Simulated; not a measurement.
**Calculated with an electronic-structure code: LiGaGe, relaxation**

The command:

```bash
dft run input.yaml --threads 2 --pin off --max-ram 3584MiB --backend cpu --events-out ev --progress --plain --runs-dir out
```

The input file (plane waves):

```yaml
crystal:
  lattice:
    - [4.154324, 0.0, 0.0]
    - [-2.077162, 3.597754, 0.0]
    - [0.0, 0.0, 6.749408]
  atoms:
    - { symbol: Ga, position: [0.3333, 0.6667, 0.059] }
    - { symbol: Ga, position: [0.6666, 0.3333, 0.559] }
    - { symbol: Ge, position: [0.3333, 0.6667, 0.444] }
    - { symbol: Ge, position: [0.6666, 0.3333, 0.944] }
    - { symbol: Li, position: [0.0, 0.0, 0.247] }
    - { symbol: Li, position: [0.0, 0.0, 0.747] }
  symmetry: { tolerance: 0.0003 }
kpoints:
  mp_grid: { grid: [9, 9, 5], shift: [0, 0, 0] }
magnetization:
  spin_polarized: false
scf:
  occupations: { method: fermi_dirac }
  lower_state_search: "off"
hamiltonian:
  pseudopotentials: { kind: paw }
  xc: r2scan
basis:
  ecutwfc: 500
  fft_grid_basis: typed
relax:
  max_steps: 40
  cell: { p_target: 0.0 }
  f_tol: 0.03
output:
  forces: true
  stress: true
  eigenvalues: true
  bader: true
  populations: true
  elf: true
  write_potential: true
  volumetric_format: npy
  dos:
    e_range: [-12, 8]
    de: 0.05
    projected: { site_lists: { Ga: [Ga], Ge: [Ge], Li: [Li] } }
  write_density: true
checkpoint:
  read: saved_state
```

Origin of the cell: a database entry, scaled a little.

The smearing width isn't typed, so it takes its default of 0.1 eV.

The saved state is a converged single point of the same cell.

Steps («new basis» is an SCF on plane waves selected anew at the same cell):

| step | ΔF (meV/atom) | max force component (eV/Å) | P (GPa) | volume (Å³) | SCF iterations | step was |
| --- | --- | --- | --- | --- | --- | --- |
| 1 | 0.0 | 0.079 | 0.85 | 100.88 | 7 | accepted |
| 2 | -1.6 | 0.030 | 0.08 | 102.15 | 7 | accepted |
| 3 | -1.8 | 0.004 | 0.02 | 102.30 | 7 | accepted |
| 4 | -1.8 | 0.004 | 0.02 | 102.30 | 7 | new basis |

Step 1, with forces in eV/Å:

```xyz
6
Lattice="4.154 0.000 0.000 -2.077 3.598 0.000 0.000 0.000 6.749" Properties=species:S:1:pos:R:3:forces:R:3 pbc="T T T" step=1
Ga    0.000    2.399    0.398    0.000    0.000   -0.044
Ga    2.077    1.199    3.773    0.000    0.000   -0.044
Ge    0.000    2.399    2.997    0.000    0.000   -0.035
Ge    2.077    1.199    6.371    0.000    0.000   -0.035
Li    0.000    0.000    1.667    0.000    0.000    0.079
Li    0.000    0.000    5.042    0.000    0.000    0.079
```

Step 2, with forces in eV/Å:

```xyz
6
Lattice="4.170 0.000 0.000 -2.085 3.611 0.000 0.000 0.000 6.783" Properties=species:S:1:pos:R:3:forces:R:3 pbc="T T T" step=2
Ga    0.000    2.408    0.381    0.000    0.000   -0.010
Ga    2.085    1.204    3.773    0.000    0.000   -0.010
Ge    0.000    2.408    2.992    0.000    0.000   -0.021
Ge    2.085    1.204    6.384    0.000    0.000   -0.021
Li    0.000    0.000    1.714    0.000    0.000    0.030
Li    0.000    0.000    5.106    0.000    0.000    0.030
```

Step 4, with forces in eV/Å:

```xyz
6
Lattice="4.171 0.000 0.000 -2.086 3.612 0.000 0.000 0.000 6.789" Properties=species:S:1:pos:R:3:forces:R:3 pbc="T T T" step=4
Ga    0.000    2.408    0.371    0.000    0.000    0.004
Ga    2.086    1.204    3.765    0.000    0.000    0.004
Ge    0.000    2.408    2.982    0.000    0.000   -0.004
Ge    2.086    1.204    6.377    0.000    0.000   -0.004
Li    0.000    0.000    1.739    0.000    0.000    0.001
Li    0.000    0.000    5.134    0.000    0.000    0.001
```

```
Free energy lowered by  : 1.8 meV/atom
Volume change           : 1.41 %
Final pressure          : 0.02 GPa
Relaxation steps listed : 4
```

Caveats: the relaxation held the start's symmetry, so the end may be a saddle point.

Time: 110 s on 2 threads of Arm Neoverse V1, on a shared host, peak memory 0.66 GiB, from a saved density.
